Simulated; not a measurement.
Predict the output of the script below (Python API).

`ges.py`:
```python
"""What the engine would do for GeS, without solving."""

import dft as az

lattice = az.Lattice.of(
    [1.934119, -5.528998, 0.0],
    [1.934119, 5.528998, 0.0],
    [0.0, 0.0, 3.861751],
)
sites = [
    ("Ge", [0.8617, 0.1383, 0.25]),
    ("Ge", [0.1383, 0.8617, 0.75]),
    ("S", [0.649097, 0.350903, 0.25]),
    ("S", [0.350903, 0.649097, 0.75]),
]
crystal = az.Crystal(lattice=lattice)
for symbol, position in sites:
    crystal = crystal.atom(symbol, position)

model = crystal.calculation()
model = model.functional(az.Functional.PBE0).basis(10 * az.Ha)
model = model.kpoints(mesh=(4, 4, 4))
model = model.occupations("Fixed")
model = model.scf(lower_state_search="off", self_checks="high")
session = model.session()
print("features:", ", ".join(session.active_features))
print("SCF threshold (eV):", session.dr2_threshold)
planned = session.plan(dry_run=True)
told = planned.describe()
for name in ("ecut_ev", "ecutrho_ev", "n_bands", "nominal_top_band", "n_pw_range", "fft_dense", "fft_smooth", "n_sym_ops", "cell_volume_ang3"):
    print(f"{name:18s} {told[name]}")
for notice in planned.prep()["deck_notices"]:
    print("resolved:", notice["kind"])
```

```console
$ python ges.py
DeckWarning: basis.ecutwfc = 272.11386245988 eV is below the records' recommended 420 eV, and the density's cutoff is lower with it unless basis.ecutrho_ratio is high enough to keep the records' density cutoff: compare with a run at a higher cutoff
features: AnyPaw, Paw, FrozenCoreFock, PbeFamilyXc, Hybrid, HybridOnPlaneWaves, FullRangeExchange, StepOccupations
SCF threshold (eV): 1e-07
ecut_ev            272.11386245988
ecutrho_ev         1088.45544983952
n_bands            24
nominal_top_band   20
n_pw_range         [826, 860]
fft_dense          [32, 32, 24]
fft_smooth         [32, 32, 24]
n_sym_ops          8
cell_volume_ang3   82.59312291669245
resolved: cutoff_below_recommended
resolved: cutoff_auto_derived
resolved: fft_grid_basis_resolved
resolved: n_bands_auto_derived
resolved: mixing_algorithm_auto_resolved
```
(Warnings from the package without file and line.)

The structure comes from a database and needn't be a stable phase.

The run behind this (4 atoms in its input) needed 2.5 s of wall time on one thread of Intel Xeon Platinum 8375C (Ice Lake). The host was shared, so the time is rough. The program was a development build.
